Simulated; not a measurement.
# ThSi2: the effect of Hubbard term

Crystal: ThSi2.

```
CELL_PARAMETERS angstrom
3.98500 0.00000 0.00000
-1.99250 3.45111 0.00000
0.00000 0.00000 4.22000
ATOMIC_POSITIONS crystal
Th 0.00000 0.00000 0.00000
Si 0.66667 0.33333 0.50000
Si 0.33333 0.66667 0.50000
```

Alike in all runs:

```yaml
Program: an electronic-structure code
Task: single point
Functional: LDA
Potentials_or_basis: all-electron LAPW, scalar-relativistic
Cutoff: 212 eV (chosen from the basis error)
Basis_error_allowed: 0.002 eV/atom
k_mesh: 8 × 8 × 6
Occupations: fermi-dirac, width 0.05 eV
Spin: no spin polarisation
```

Problem. One run gave: pressure 1.5 GPa. Which Hubbard term did it use?
A. Th f U = 8 eV
B. none
C. Th f U = 3 eV
D. Th f U = 2 eV
E. Th f U = 6 eV

Solution. B.

```tsv
Hubbard term	pressure (GPa)
none	1.5
Th f U = 2 eV	2.9
Th f U = 3 eV	3.8
Th f U = 4 eV	4.6
Th f U = 5 eV	5.4
Th f U = 6 eV	6.3
Th f U = 8 eV	7.8
```

Caveats: U is the effective U less J, on atomic orbitals that reach past the spheres (some runs); U without spin polarisation on a metal has little footing (some runs); the U is typed as a test and isn't derived for this compound (some runs).

Runs at the PBE level aren't shown here.

Wall-clock times with 3 atoms in the input: LDA single point, 3.1 s; LDA+U single point (6 runs), 4.1 to 4.7 s each. They ran on 4 threads of AMD EPYC 7R13 (Zen 3). The times give a sense of scale, and aren't a controlled comparison. The hosts were shared, so the times are rough. The program was a development build.
